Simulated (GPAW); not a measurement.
AlAs:

```xyz
2
Lattice="0.0000 2.6485 2.6485 2.6485 0.0000 2.6485 2.6485 2.6485 0.0000" Properties=species:S:1:pos:R:3 pbc="T T T"
As    0.0000    0.0000    0.0000
Al    2.6485    2.6485    2.6485
```

Measurements of this composition are mostly on another form, of space group No. 216.

Program: GPAW 26.7.0. Alike in all runs: task single point; no spin polarisation; cell as given; k mesh 9 × 9 × 9; cutoff (eV) 600.

Task: Order these runs on this cell by their pressure, lowest first.
A. level LDA; potentials or basis the program's PAW data sets (release 1.2.1) made for this functional, pw; smearing gaussian 0.05 eV
B. level PBE; potentials or basis GPAW PAW data sets (gpaw-data 1.2.1), pw; smearing gaussian 0.1 eV
C. level RPBE; potentials or basis the program's PAW data sets (release 1.2.1) made for this functional, pw; smearing gaussian 0.1 eV

Result: A (-4.1 GPa), B (0.4 GPa), C (2.0 GPa).

Wall times with 2 atoms in the input: LDA single point, 8.6 s; PBE single point, 8.9 s; RPBE single point, 8.9 s. They ran on one thread of Arm Neoverse V2. This isn't a like-for-like benchmark. The hosts were shared, so the times are rough.
